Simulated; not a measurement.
# Ga: pressure and energy less free atoms against volume scale

Periodic Kohn-Sham DFT of a crystal at fixed atoms, scaled to volume_scale times the given cell; pressure positive in compression, energy less spherical unpolarised free atoms, largest_vzz the field gradient of largest size among the nuclei. The results are calculated, by an electronic-structure code.

The cell before it is scaled or strained (space group I4/mmm, No. 139):
```
CELL_PARAMETERS angstrom
-1.40400 1.40400 2.22900
1.40400 -1.40400 2.22900
1.40400 1.40400 -2.22900
ATOMIC_POSITIONS crystal
Ga 0.00000 0.00000 0.00000
```

Settings of every row: method all-electron LAPW; functional PBE; relativity scalar; k mesh 16x16x16; filling fermi-dirac; smearing width 0.03 eV; basis error target 1 meV/atom; nucleus gaussian.

Atom start moment: 0 on all atoms.

```csv
row,volume scale,V (Å³/atom),pressure (GPa),energy less free atoms (eV/atom)
1,0.9405,16.53,9.346,-2.8235
2,0.97,17.048,6.767,-2.8494
3,1,17.575,?,?
4,1.03,18.103,2.524,-2.8793
5,1.06,18.63,0.836,-2.8848
```

Question: what pressure and energy less free atoms should row 3 give?

Worked fit of pressure. Take u = (V_r/V)^(2/3) − 1 with V_r = 17.575 Å³ an atom, which is twice the finite (Eulerian) strain; such expansions in the strain, on which the Birch-Murnaghan equation of state is built, carry the rest volume and the bulk modulus. The shown rows have u = 0.04171, 0.0205, -0.01954, -0.03812. Least squares give pressure = 4.492 + 105.69 × u + 256.37 × u² GPa; a straight line predicts inner rows, each left out in turn, worse (root mean square 0.24 against 0.0017 GPa). The rows lie off it by 0.000, 0.001, -0.001, 0.000. The withheld row has u = 0, so the fit gives 4.492 + 105.69 × (0) + 256.37 × (0)² = 4.492 GPa.

The calculation gave 4.498 GPa. The fit lies 0.006 GPa (0.071 % of the column's range) below it; its largest miss of a shown row is 0.001 GPa.

Worked fit of energy less free atoms. Take u = (V_r/V)^(2/3) − 1 with V_r = 17.575 Å³ an atom, which is twice the finite (Eulerian) strain; such expansions in the strain, on which the Birch-Murnaghan equation of state is built, carry the rest volume and the bulk modulus. The shown rows have u = 0.04171, 0.0205, -0.01954, -0.03812. Least squares give energy less free atoms = −2.8678 + 0.74 × u + 7.72 × u² eV/atom; a straight line predicts inner rows, each left out in turn, worse (root mean square 0.0071 against 3.3e-05 eV/atom). All shown rows lie on it to the printed digit. The withheld row has u = 0, so the fit gives −2.8678 + 0.74 × (0) + 7.72 × (0)² = -2.8678 eV/atom.

The calculation gave -2.8679 eV/atom. The fit lies 0.0001 eV/atom (0.16 % of the column's range) above it, one unit of the last digit.

Cost: 5 timed runs behind this took 15 to 18 s of wall time each (median 16 s), on one thread of AMD EPYC 7B13 (Zen 3). Launch command: `dft run input.yaml --threads 1 --pin off --max-ram 2048MiB --backend cpu --events-out ev --progress --plain --runs-dir out`. The hosts were shared, and the program was a development build.
